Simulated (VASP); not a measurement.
Write the native input for VASP 6.6.1 that does the following.

| Property | Result |
| --- | --- |
| Task | single point |
| Functional | HSE06 |
| Potentials or basis | VASP PAW PBE potentials, release 64 (V_sv, Br, O) |
| Cutoff | 450 eV |
| k mesh | 4 × 3 × 2 |
| Occupations | gaussian, width 0.05 eV |
| Spin | collinear spin, ferromagnetic start |
| Starting moments | [2.0, 2.0, 0.0, 0.0, 0.0, 0.0] μB |
| Grid for exact exchange (PRECFOCK) | Fast |
| Screening parameter | 0.2 1/A |
| Further INCAR settings | ALGO = Normal; EDIFF = 1e-06; NBANDS = 39 |

The system is VBrO.

```xyz
6
Lattice="3.3800 0.0000 0.0000 0.0000 3.7750 0.0000 0.0000 0.0000 8.4250" Properties=species:S:1:pos:R:3 pbc="T T T"
V     1.6900    1.8875    0.8762
V     0.0000    0.0000    7.5488
Br    0.0000    1.8875    2.7634
Br    1.6900    0.0000    5.6616
O     0.0000    1.8875    8.1133
O     1.6900    0.0000    0.3117
```

One way to write it, as run:

POSCAR

```
VBrO
1.0
    3.3800001300      0.0000000000      0.0000000000
    0.0000000000      3.7750001500      0.0000000000
    0.0000000000      0.0000000000      8.4250003300
V Br O
2 2 2
Direct
    0.5000000000      0.5000000000      0.1040000000
    0.0000000000      0.0000000000      0.8960000000
    0.0000000000      0.5000000000      0.3280000000
    0.5000000000      0.0000000000      0.6720000000
    0.0000000000      0.5000000000      0.9630000000
    0.5000000000      0.0000000000      0.0370000000
```

INCAR.step1

```
  ALGO = Normal
  EDIFF = 1E-5
  ENCUT = 450
  GGA = PE
  ISIF = 2
  ISMEAR = 0
  ISPIN = 2
  LASPH = T
  LMAXMIX = 4
  LORBIT = 11
  LREAL = F
  LWAVE = T
  MAGMOM = 2 2 0 0 0 0
  NBANDS = 39
  NELM = 150
  PREC = Accurate
  SIGMA = 0.05
```

INCAR.step2

```
  ALGO = Normal
  EDIFF = 1E-6
  ENCUT = 450
  GGA = PE
  HFSCREEN = 0.2
  ISIF = 2
  ISMEAR = 0
  ISPIN = 2
  ISTART = 1
  LASPH = T
  LCHARG = T
  LELF = T
  LHFCALC = T
  LMAXMIX = 4
  LORBIT = 11
  LREAL = F
  LVHAR = T
  LWAVE = F
  MAGMOM = 2 2 0 0 0 0
  NBANDS = 39
  NELM = 150
  PREC = Accurate
  PRECFOCK = Fast
  SIGMA = 0.05
```

KPOINTS

```
k-points
0
Gamma
  4 3 2
```

Potentials or basis: VASP PAW PBE potentials, release 64 (V_sv, Br, O).

Command:

```console
$ cat potpaw_PBE.64/V_sv/POTCAR potpaw_PBE.64/Br/POTCAR potpaw_PBE.64/O/POTCAR > POTCAR
$ cp INCAR.step1 INCAR
$ mpirun -np 1 vasp_std > vasp.out
$ cp INCAR.step2 INCAR
$ mpirun -np 1 vasp_std > vasp.out
```

It gave:

The largest force is 0.549 eV/Å. The band gap on the k mesh is 2.36 eV, indirect (least direct gap 2.62 eV). The net moment is 4.00 μB per cell and the site moments are V +1.88; Br -0.01; O +0.01 μB. The valence electrons inside the program's atomic spheres are V 11.30; Br 4.95; O 5.13.

Caveat: the k mesh is coarse (spacing up to 0.55 Å⁻¹), so the values aren't converged, least of all with exact exchange; the PAW data sets were made with another functional, which shifts forces and pressure a little; an odd mesh through Γ misses points on the zone boundary, where band edges often lie.

It took 61 min on 1 thread of Intel(R) Xeon(R) Platinum 8488C (Sapphire Rapids), with other jobs on the host, peak memory 0.4 GiB.
